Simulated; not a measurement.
# AgAu (R-3m): a series of runs

Runs on AgAu. Level: PBEsol. Tasks: single point, equation of state.

Program: an electronic-structure code. These are calculated values, not measurements. Logs are shortened: lines on timing, memory, paths and dates and some standing lists are left out, and cuts for length are marked.

## 1. The crystal as given

Symmetry: R-3m, No. 166, trigonal system. The conventional cell has a = 2.915 Å, b = 2.915 Å, c = 14.192 Å, α = 90.00°, β = 90.00°, γ = 120.00°. Au (site symmetry -3m) is surrounded by 6 Ag at 2.90 Å and 6 Au at 2.92 Å. Around Ag (site symmetry -3m) lie 6 Au at 2.90 Å and 6 Ag at 2.92 Å.

The cell comes from a database or a generator and needn't be the stable form of this composition.

## 2. Single point, PBEsol, 16.36 Å³/atom (volume scaled by 0.94)

input.yaml reads:

```yaml
crystal:
  lattice:
    - [1.4278328268, 0.8243596669, 4.6340702856]
    - [-1.4278328268, 0.8243596669, 4.6340702856]
    - [0.0, -1.6487193339, 4.6340702856]
  atoms:
    - { symbol: Au, position: [0.5, 0.5, 0.5] }
    - { symbol: Ag, position: [0.0, 0.0, 0.0] }
hamiltonian:
  xc: pbesol
  pseudopotentials: { kind: paw }
kpoints:
  mp_grid: { grid: [11, 11, 11] }
scf:
  occupations: { method: fermi_dirac, width: 0.05 }
output:
  forces: true
  stress: true
  eigenvalues: true
```

Potentials or basis: built-in PAW.

The run is started by

```bash
$ dft run input.yaml --threads 2 --pin off --max-ram 5632MiB --backend cpu --events-out ev --progress --plain --runs-dir out
```

Log:

```text
Warning: RAYON_NUM_THREADS=2 ignored (pool sized by the plan → 2); use --threads N
basis.fft_grid_basis auto: the FFT boxes are laid along the combinations [[1, 0, -1], [0, 1, -1], [0, 0, 1]] of the cell's own vectors, 2.856, 2.856 and 4.919 Å long. The dense box has 20×20×36 points. Along the cell's own vectors, as sized, it would have 36×36×36, 3.24 times as many. Of the 12 symmetry operations that the crystal satisfies within crystal.symmetry.tolerance (time reversal apart; of a slab, those that keep its plane) the dense box along the cell's own vectors carries 12, and the one as laid loses 8 of those. basis.fft_grid_basis: typed keeps the cell's own vectors: state it where this run's energies or levels are differenced outside the engine with another run's, or held beside a run that keeps those vectors.
Engine: dft, x86_64-unknown-linux-gnu
Pseudopotentials: kind: paw
Pseudopotential: Au, paw, valence charge 19, recommended cutoff 420 eV (normal), Au.paw
Pseudopotential: Ag, paw, valence charge 19, recommended cutoff 420 eV (normal), Ag.paw
Functional definition: PBEsol
  exchange = pbesol_x
  correlation = pbesol_c
Crystal: 2 atoms, lattice volume = 32.727 Å³
Basis set: ecut = 420 eV, 663 PW (Γ), FFT grids on a1−a3, a2−a3, a3, exchange–correlation on 40×40×72 points (8 copies of the dense FFT grid, shifted against one another)
Bands: 23, of which v1, the nominal top of the filled ones, is band 19 counted from 1 (18 counted from 0)
Symmetry: 12 space group operations
Space group: R-3m (ITA 166), of the structure as read, at distance tolerance 3.2e-5 Å
k-points: 146 of 1331
Non-local potential: Au, projectors of the file, l = 0: 3, l = 1: 2, l = 2: 2, l = 3: 1
Non-local potential: Ag, projectors of the file, l = 0: 3, l = 1: 2, l = 2: 2, l = 3: 1
PAW form: soft (Blöchl's): semilocal exchange-correlation on the pseudo side does not see the compensation charge
PAW frozen core: Au, regenerated for the run's functional, and the local potential with it (the file was generated under x = pbe(κ = 0.804, μ = 0.2195149727645171), c = pbe(β = 0.06672455060314922))
PAW frozen core: Ag, regenerated for the run's functional, and the local potential with it (the file was generated under x = pbe(κ = 0.804, μ = 0.2195149727645171), c = pbe(β = 0.06672455060314922))
PAW one-centre angular grid: Au, 590 points (default); XC on 64 Gauss nodes
PAW one-centre angular grid: Ag, 590 points (default); XC on 64 Gauss nodes
Initial density: superposition of atomic densities (neutral atoms: chi_scale 0, normalization atom), corrected by the library's trained network
Initial wavefunctions: pseudopotential atomic-orbital guess
Functional: x = pbesol(κ = 0.804, μ = 0.12345679012345678), c = pbesol(β = 0.046)
SCF iter   1: F=—  HF=-20529.443861 eV  |F-HF|=—  |Δ(HF+E_count)|=         —  Δρ=8.64e-3  dr2=2.35e-2  ethr=1.77e-3  ⟨swp⟩=4.6  Hψ=12735  notcnv=0
preconditioner: auto → Kerker (q_TF=auto, 2.797 Å⁻¹)  [metal: Δε(μ)=0.039 eV  Ē_g=11.505 eV  σ=0.050 eV  W_gap=0.19  n_scr=16 (ndim 8)  ℏωp=30.4 eV  f_vac=0.000  D(μ)=0.39/eV (n_scr^D=2)]
SCF iter   2: F=—  HF=-20529.438490 eV  |F-HF|=—  |Δ(HF+E_count)|=   5.37e-3  Δρ=2.65e-3  dr2=2.12e-3  ethr=6.18e-5  ⟨swp⟩=2.6  Hψ=6615  notcnv=0  defer=8
SCF iter   3: F=—  HF=-20529.437929 eV  |F-HF|=—  |Δ(HF+E_count)|=   5.61e-4  Δρ=1.00e-3  dr2=2.51e-4  ethr=5.57e-6  ⟨swp⟩=2.2  Hψ=4398  notcnv=0  defer=8
SCF iter   4: F=—  HF=-20529.437880 eV  |F-HF|=—  |Δ(HF+E_count)|=   4.87e-5  Δρ=2.15e-4  dr2=1.88e-5  ethr=6.60e-7  ⟨swp⟩=2.4  Hψ=6026  notcnv=0  defer=8
SCF iter   5: F=—  HF=-20529.437872 eV  |F-HF|=—  |Δ(HF+E_count)|=   8.02e-6  Δρ=5.68e-5  dr2=3.30e-6  ethr=4.94e-8  ⟨swp⟩=2.1  Hψ=5940  notcnv=0  defer=8
SCF iter   6: F=—  HF=-20529.437871 eV  |F-HF|=—  |Δ(HF+E_count)|=   8.75e-7  Δρ=2.29e-5  dr2=2.39e-7  ethr=8.69e-9  ⟨swp⟩=1.4  Hψ=3591  notcnv=0  defer=8
SCF iter   7: F=-20529.437871 eV  HF=-20529.437871 eV  |F-HF|=5.25e-9  |Δ(HF+E_count)|=   5.96e-8  Δρ=5.40e-6  dr2=9.68e-9  ethr=2.63e-10  ⟨swp⟩=4.9  Hψ=12689  notcnv=0
SCF 1 converged in 7 iterations: F = -20529.437871 eV  dr2 = 9.68e-9
SCF converged after 7 iterations
Free energy (F): -20529.437871 eV
Harris-Foulkes:  -20529.437871 eV  (|F-HF|=5.25e-9)
Internal energy: -20529.434708 eV  (E = F + TS)
E sigma→0 (E₀):  -20529.436290 eV
Entropy (-TS):   -0.003163 eV (-1.582 meV/atom)
Fermi energy:    19.871136 eV
--- Per-component energies (eV) ---
  E_band       = -412.806144
  E_kinetic    = 1133.197769
  E_local      = -3774.818703  (includes V_loc(G=0)·N_el)
  E_nonlocal   = 159.797995
  E_hartree    = 1676.814018
  E_xc         = -411.121750
  E_vxc        = -510.128794  (∫ρ·V_xc dr)
  E_paw        = -13400.088283  (= ΣΔE_a)
  E_vpaw       = -774.476963  (= ΣTr[D̂ρ^β])
  E_aug_tail   = 0.001658  (compensation charges beyond the density's cutoff)
  E_ewald      = -5913.849631
  E_core_change = 0.632218  (= ΣΔE_core)
  E_smearing   = -0.003163  (= −TS)
  E_closure    = 0.000000  (closes the sum)
  Σ components = -20529.437871   (vs F -20529.437871, Δ=0.00e0)
--- Forces (eV/Å), atoms counted from 1 ---
  atom   1  Au     0.00000000     0.00000000    -0.00000000
  atom   2  Ag     0.00000000     0.00000000    -0.00000000
  max |Σ_I F_I| component: 1.09e-28 eV/Å
--- Stress (GPa, compression-positive) ---
        3.425971      -0.000000       0.000000
       -0.000000       3.425971      -0.000000
        0.000000      -0.000000       5.460316
  P = ⅓ Tr σ = 4.1041 GPa (41.041 kbar)
--- Band table (eV; the first three rows and the last of 146) ---
  k-point 0: bands = ["-85.7575", "-72.1080", "-37.1815", "-37.0598", "-37.0598", "-35.5934", "-35.5486", "-35.5486", "10.4313", "12.8228", "14.8776", "14.8776", "14.9584", "14.9584", "14.9901", "16.2970", "16.2970", "17.4969", "17.4969", "19.0035", "23.5659", "34.1756", "35.0538"]
  k-point 1: bands = ["-85.7567", "-72.1069", "-37.1791", "-37.0750", "-37.0636", "-35.5927", "-35.5601", "-35.5515", "10.6967", "13.0032", "14.7808", "14.8451", "14.9893", "15.0778", "15.0820", "16.1855", "16.3400", "16.7549", "17.4322", "19.9474", "23.6488", "34.2585", "35.2124"]
  k-point 2: bands = ["-85.7547", "-72.1040", "-37.1726", "-37.1158", "-37.0739", "-35.5911", "-35.5908", "-35.5593", "11.4396", "13.4601", "14.5404", "14.5890", "15.2442", "15.2936", "15.4340", "15.7509", "16.0513", "16.5176", "17.2597", "21.3096", "24.1114", "32.2762", "34.9987"]
  k-point 145: bands = ["-85.7567", "-72.1069", "-37.1723", "-37.0751", "-37.0635", "-35.6008", "-35.5601", "-35.5517", "11.7946", "13.2313", "14.6138", "14.7500", "15.1638", "15.2255", "15.3212", "15.4954", "16.0321", "16.2570", "16.8979", "17.1737", "31.1366", "31.9680", "35.0881"]
```

It took 4.2 s on 2 threads of Intel Xeon at 2.70GHz, shared host; peak memory 0.41 GiB.

What came out:

- Free energy: -20529.4379 eV
- Pressure: 4.1 GPa
- Band gap on the k mesh: none (metal or under the smearing width)

Caveat: the PAW data sets come from PBE, with cores solved anew for the run's functional, which leaves a small shift of forces and pressure.

## 3. Single point, PBEsol, 16.71 Å³/atom (volume scaled by 0.96)

input.yaml: that of step 2 with these lines changed.

```diff
@@ -2,5 +2,5 @@
   lattice:
-    - [1.4278328268, 0.8243596669, 4.6340702856]
-    - [-1.4278328268, 0.8243596669, 4.6340702856]
-    - [0.0, -1.6487193339, 4.6340702856]
+    - [1.4378883189, 0.8301652079, 4.6667056587]
+    - [-1.4378883189, 0.8301652079, 4.6667056587]
+    - [0.0, -1.660330416, 4.6667056587]
   atoms:
```

Potentials or basis: built-in PAW.

The run is started by

```bash
$ dft run input.yaml --threads 2 --pin off --max-ram 5632MiB --backend cpu --events-out ev --progress --plain --runs-dir out
```

Run time: 4.2 s. Hardware: 2 threads of Intel Xeon at 2.70GHz, shared host; peak memory 0.41 GiB.

Results (log left out):

| Quantity | Value |
| --- | --- |
| Free energy | -20529.4482 eV |
| Pressure | 0.7 GPa |
| Band gap on the k mesh | none (metal or under the smearing width) |

Caveat: the PAW data sets come from PBE, with cores solved anew for the run's functional, which leaves a small shift of forces and pressure.

## 4. Single point, PBEsol, 17.06 Å³/atom (volume scaled by 0.98)

input.yaml: that of step 3 with these lines changed.

```diff
@@ -2,5 +2,5 @@
   lattice:
-    - [1.4378883189, 0.8301652079, 4.6667056587]
-    - [-1.4378883189, 0.8301652079, 4.6667056587]
-    - [0.0, -1.660330416, 4.6667056587]
+    - [1.4478051034, 0.8358906662, 4.6988908527]
+    - [-1.4478051034, 0.8358906662, 4.6988908527]
+    - [0.0, -1.6717813324, 4.6988908527]
   atoms:
@@ -19 +19,5 @@
   eigenvalues: true
+  write_density: true
+  write_potential: true
+  elf: true
+  volumetric_format: npy
```

The run is started by

```bash
$ dft run input.yaml --threads 2 --pin off --max-ram 5632MiB --backend cpu --events-out ev --progress --plain --runs-dir out
```

It took 5.8 s on 2 threads of Intel Xeon at 2.70GHz, shared host; peak memory 0.41 GiB.

It converged, with:

| Property | Result |
| --- | --- |
| Free energy | -20529.4449 eV |
| Pressure | -2.2 GPa |
| Band gap on the k mesh | none (metal or under the smearing width) |

Caveat: the PAW data sets come from PBE, with cores solved anew for the run's functional, which leaves a small shift of forces and pressure.

## 5. Single point, PBEsol, 17.41 Å³/atom

input.yaml reads:

```yaml
crystal:
  lattice:
    - [1.4575878671, 0.8415387474, 4.7306410783]
    - [-1.4575878671, 0.8415387474, 4.7306410783]
    - [0.0, -1.6830774949, 4.7306410783]
  atoms:
    - { symbol: Au, position: [0.5, 0.5, 0.5] }
    - { symbol: Ag, position: [0.0, 0.0, 0.0] }
hamiltonian:
  xc: pbesol
  pseudopotentials: { kind: paw }
kpoints:
  mp_grid: { grid: [11, 11, 11] }
scf:
  occupations: { method: fermi_dirac, width: 0.05 }
output:
  forces: true
  stress: true
  eigenvalues: true
```

The run is started by

```bash
$ dft run input.yaml --threads 2 --pin off --max-ram 5632MiB --backend cpu --events-out ev --progress --plain --runs-dir out
```

Run time: 3.8 s. Hardware: 2 threads of Intel Xeon at 2.70GHz, shared host; peak memory 0.41 GiB.

Results (log left out):

* Free energy: -20529.4297 eV
* Pressure: -4.7 GPa
* Band gap on the k mesh: none (metal or under the smearing width)

Caveat: the PAW data sets come from PBE, with cores solved anew for the run's functional, which leaves a small shift of forces and pressure.

## 6. Single point, PBEsol, 17.76 Å³/atom (volume scaled by 1.02)

input.yaml: that of step 5 with these lines changed.

```diff
@@ -2,5 +2,5 @@
   lattice:
-    - [1.4575878671, 0.8415387474, 4.7306410783]
-    - [-1.4575878671, 0.8415387474, 4.7306410783]
-    - [0.0, -1.6830774949, 4.7306410783]
+    - [1.4672410482, 0.8471120141, 4.7619707402]
+    - [-1.4672410482, 0.8471120141, 4.7619707402]
+    - [0.0, -1.6942240283, 4.7619707402]
   atoms:
```

Potentials or basis: built-in PAW.

The run is started by

```bash
$ dft run input.yaml --threads 2 --pin off --max-ram 5632MiB --backend cpu --events-out ev --progress --plain --runs-dir out
```

Run time: 4 s. Hardware: 2 threads of Intel Xeon at 2.70GHz, shared host; peak memory 0.41 GiB.

The run converged. Its results:

- Free energy: -20529.4042 eV
- Pressure: -6.9 GPa
- Band gap on the k mesh: none (metal or under the smearing width)

Caveat: the PAW data sets come from PBE, with cores solved anew for the run's functional, which leaves a small shift of forces and pressure.

## 7. Single point, PBEsol, 18.10 Å³/atom (volume scaled by 1.04)

input.yaml: that of step 6 with these lines changed.

```diff
@@ -2,5 +2,5 @@
   lattice:
-    - [1.4672410482, 0.8471120141, 4.7619707402]
-    - [-1.4672410482, 0.8471120141, 4.7619707402]
-    - [0.0, -1.6942240283, 4.7619707402]
+    - [1.4767688544, 0.8526128956, 4.7928934946]
+    - [-1.4767688544, 0.8526128956, 4.7928934946]
+    - [0.0, -1.7052257913, 4.7928934946]
   atoms:
```

The run is started by

```bash
$ dft run input.yaml --threads 2 --pin off --max-ram 5632MiB --backend cpu --events-out ev --progress --plain --runs-dir out
```

It took 3.8 s on 2 threads of Intel Xeon at 2.70GHz, shared host; peak memory 0.42 GiB.

The run converged. Its results:

```yaml
Free_energy: -20529.3698 eV
Pressure: -8.8 GPa
Band_gap_on_the_k_mesh: none (metal or under the smearing width)
```

Caveat: the PAW data sets come from PBE, with cores solved anew for the run's functional, which leaves a small shift of forces and pressure.

## 8. Single point, PBEsol, 18.45 Å³/atom (volume scaled by 1.06)

input.yaml: that of step 7 with these lines changed.

```diff
@@ -2,5 +2,5 @@
   lattice:
-    - [1.4767688544, 0.8526128956, 4.7928934946]
-    - [-1.4767688544, 0.8526128956, 4.7928934946]
-    - [0.0, -1.7052257913, 4.7928934946]
+    - [1.4861752791, 0.8580436974, 4.8234223017]
+    - [-1.4861752791, 0.8580436974, 4.8234223017]
+    - [0.0, -1.7160873949, 4.8234223017]
   atoms:
```

The run is started by

```bash
$ dft run input.yaml --threads 2 --pin off --max-ram 5632MiB --backend cpu --events-out ev --progress --plain --runs-dir out
```

Wall time 3.4 s (2 threads of Intel Xeon at 2.70GHz, shared host); peak memory 0.41 GiB.

The run converged. Its results:

```yaml
Free_energy: -20529.3277 eV
Pressure: -10.5 GPa
Band_gap_on_the_k_mesh: none (metal or under the smearing width)
```

Caveat: the PAW data sets come from PBE, with cores solved anew for the run's functional, which leaves a small shift of forces and pressure.

## 9. Equation of state, PBEsol

Potentials or basis: built-in PAW.

This step only gathers the single runs of the series.

Results:

```yaml
Equilibrium_volume: 16.79 Å³/atom
Bulk_modulus_at_fixed_shape_and_positions: 147 GPa
Pressure_derivative_of_the_bulk_modulus: 5.8
```

Energy against volume, from the lowest point:
| volume (Å³/atom) | energy (meV/atom) |
| --- | --- |
| 16.364 | 5.17 |
| 16.712 | 0.00 |
| 17.060 | 1.66 |
| 17.408 | 9.26 |
| 17.756 | 22.00 |
| 18.104 | 39.20 |
| 18.453 | 60.25 |

Caveat: the cell was scaled at fixed shape and fractional positions, which overstates the stiffness of a crystal with free parameters, most of all of layers and chains.
